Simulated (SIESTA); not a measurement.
Crystal: AgI.

```
I Ag
1.0
     0.00000    3.08450    3.08450
     3.08450    0.00000    3.08450
     3.08450    3.08450    0.00000
I Ag
1 1
Direct
  0.50000 0.50000 0.50000
  0.00000 0.00000 0.00000
```

Measurements of this composition are mostly on another form, of space group No. 229.

Base run:

```yaml
Program: SIESTA 5.4.2
Functional: vdW-DF-cx
Potentials_or_basis: PseudoDojo 0.4 standard (PBE files)
Basis: DZP (energy shift 0.003 Ry; two zetas on semicore shells)
Grid_cutoff: 800 Ry
Energy_shift: 0.003 Ry
k_mesh: 8 × 8 × 8
Occupations: fermi-dirac, width 0.05 eV
Spin: no spin polarisation
```

Its results: band gap on the k mesh 0.77 eV, indirect (least direct gap 2.57 eV); pressure -2.4 GPa.

Problem. The run is repeated on the same cell with these changes: functional from vdW-DF-cx to BLYP. What comes out?

Solution. Band gap on the k mesh 0.82 eV, indirect (least direct gap 2.65 eV); pressure 3.4 GPa.

Caveats: short orbitals over semicore shells can move pressures by several GPa; the potentials were made for another functional, which shifts forces and pressure; spin-orbit coupling is left out, which moves the levels of the heavy elements; the basis of atomic orbitals isn't converged, which shifts pressures, moduli and gaps.

Wall times with 2 atoms in the input: BLYP band structure, 21 s; vdW-DF-cx band structure, 46 s. They ran on one thread of Arm Neoverse V2. Launch command of the longer: `siesta AgI.fdf > AgI.out 2>&1`. This isn't a like-for-like benchmark. The hosts were shared with other jobs.
